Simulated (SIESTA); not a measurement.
HfTeSe: equation of state with LDA

Crystal: HfTeSe.

```
Hf Te Se
1.0
     3.88401    0.00000    0.00000
    -1.94201    3.36365    0.00000
     0.00000    0.00000    6.76958
Hf Te Se
1 1 1
Direct
  0.00000 0.00000 0.98177
  0.66667 0.33333 0.25072
  0.33333 0.66667 0.76752
```

The cell comes from a database or a generator and needn't be the stable form of this composition.

- Program: SIESTA 5.4.2
- Task: equation of state
- Functional: LDA
- Potentials or basis: PseudoDojo 0.4 standard (LDA files)
- Basis: DZP (energy shift 0.003 Ry; two zetas on semicore shells)
- Grid cutoff: 800 Ry
- Energy shift: 0.003 Ry
- k mesh: 8 × 8 × 4
- Occupations: fermi-dirac, width 0.05 eV
- Spin: no spin polarisation

```yaml
Equilibrium_volume: 28.02 Å³/atom
Bulk_modulus_at_fixed_shape_and_positions: 79 GPa
Pressure_derivative_of_the_bulk_modulus: 4.3
```

Energy against volume, from the lowest point:
```csv
volume (Å³/atom),energy (meV/atom)
27.712,0.19
28.301,0.00
28.891,5.66
29.480,16.53
30.070,32.06
30.660,51.79
31.249,75.28
```

All runs of the series together: 9.7 min on 1 thread of Arm Neoverse V1, with other jobs on the host.

Caveat: short orbitals over semicore shells can move pressures by several GPa; the cell was scaled at fixed shape and fractional positions, which overstates the stiffness of a crystal with free parameters, most of all of layers and chains; the basis of atomic orbitals isn't converged, which shifts pressures, moduli and gaps. The run has no spin-orbit coupling, so splittings on Hf, Te are missing.
